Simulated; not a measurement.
## Compressing TiRu: a fit and a missing row

TiRu, Pm-3m, a = 3.081 Å. The structure is a COD entry; whether it is the stable form wasn't checked. The program: PBE, PAW, 420 eV, Γ-centred 14×14×14 mesh on 2 atoms, Gaussian smearing 0.10 eV; no spin polarisation. Symmetry fixes shape and atoms, so the cell is only scaled; pressure is positive in compression.

| V (Å³/atom) | P (GPa) |
| --- | --- |
| 12.873 | ? |
| 13.312 | 24.86 |
| 13.750 | 15.23 |
| 14.189 | 7.00 |
| 14.628 | -0.01 |
| 15.067 | -5.96 |
| 15.506 | -11.01 |
| 16.091 | -16.60 |

Question: Take V0 = 14.628 Å³/atom, count pressures from its P0 = -0.01 GPa, fit the third-order Birch–Murnaghan form to the other rows, and predict the missing pressure.

Answer: With the Eulerian strain f = ½[(V0/V)^(2/3) − 1] and y = (P − P0)/[3f(1 + 2f)^(5/2)], the form is the line y = B0 + 1.5 B0 (B0′ − 4) f. Rows (f, y): 0.03243, 218.5; 0.02106, 217.6; 0.01026, 216.5; -0.00976, 213.5; -0.01906, 212.0; -0.03079, 210.5. Means f = 0.0006900, y = 214.77; Σ(Δf)² = 0.003004, ΣΔfΔy = 0.3950; the slope is their ratio. y = 214.7 + 131.5 f GPa, so B0 = 214.7 GPa and B0′ = 4 + 2 × (131.5)/(3 × 214.7) = 4.41. At V = 12.873, f = 0.04447, y = 220.55 and P = 36.40 GPa. The run gave 36.07 GPa, so the fit is 0.33 GPa too high, a small miss on the scale of the series.

Wall times with 2 atoms in the input, where recorded: PBE single point (7 runs), 2.3 to 3.4 s each on one thread (processor not recorded); PBE cell relaxation, 22 s on one thread of Intel Xeon Platinum 8259CL (Skylake/Cascade Lake). The times give a sense of scale, and aren't a controlled comparison. Some hosts were shared with other jobs. The program was a development build.
